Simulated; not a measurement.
ThPb3:

```
Th Pb
1.0
     4.85500    0.00000    0.00000
     0.00000    4.85500    0.00000
     0.00000    0.00000    4.85500
Th Pb
1 3
Direct
  0.00000 0.00000 0.00000
  0.50000 0.50000 0.00000
  0.50000 0.00000 0.50000
  0.00000 0.50000 0.50000
```

```yaml
Program: an electronic-structure code
Task: single point
Functional: PBEsol
Potentials_or_basis: built-in PAW
Cutoff: "420 eV (not typed: the program's choice for these potentials)"
k_mesh: 6 × 6 × 6
Occupations: fermi-dirac, width 0.05 eV
Spin: no spin polarisation
```

On this cell: pressure -0.9 GPa; largest force zero by symmetry; band gap on the k mesh none (metal or under the smearing width).

The same run follows on a disturbed copy (atoms moved at random, drawn with an rms of 0.05 Å):

```xyz
4
Lattice="4.8550 0.0000 0.0000 0.0000 4.8550 0.0000 0.0000 0.0000 4.8550" Properties=species:S:1:pos:R:3 pbc="T T T"
Th   -0.0014   -0.0469   -0.0042
Pb    2.4026    2.4078   -0.0243
Pb    2.4411   -0.0068    2.4635
Pb    0.0176    2.3996    2.4360
```

What does the disturbed cell give?

The energy (extrapolated to zero smearing) moves by +2.6 meV/atom; pressure -0.8 GPa; largest force 0.212 eV/Å; band gap on the k mesh none (metal or under the smearing width).

Forces on the atoms (eV/Å):
```
Th  -0.020  0.130  0.139
Pb   0.130 -0.054  0.142
Pb  -0.038 -0.057 -0.200
Pb  -0.073 -0.019 -0.081
```

Caveats: spin-orbit coupling is left out, which moves the levels of the heavy elements; the PAW data sets come from PBE, with cores solved anew for the run's functional, which leaves a small shift of forces and pressure.

Of two timed runs behind this (PBEsol single point; inputs of 4 atoms), the shorter needed 3.7 s of wall time and the longer 33 s, on 2 threads of Arm Neoverse V1. Launch command: `dft run input.yaml --threads 2 --pin off --max-ram 5632MiB --backend cpu --events-out ev --progress --plain --runs-dir out`. The hosts were shared with other jobs. The program was a development build.
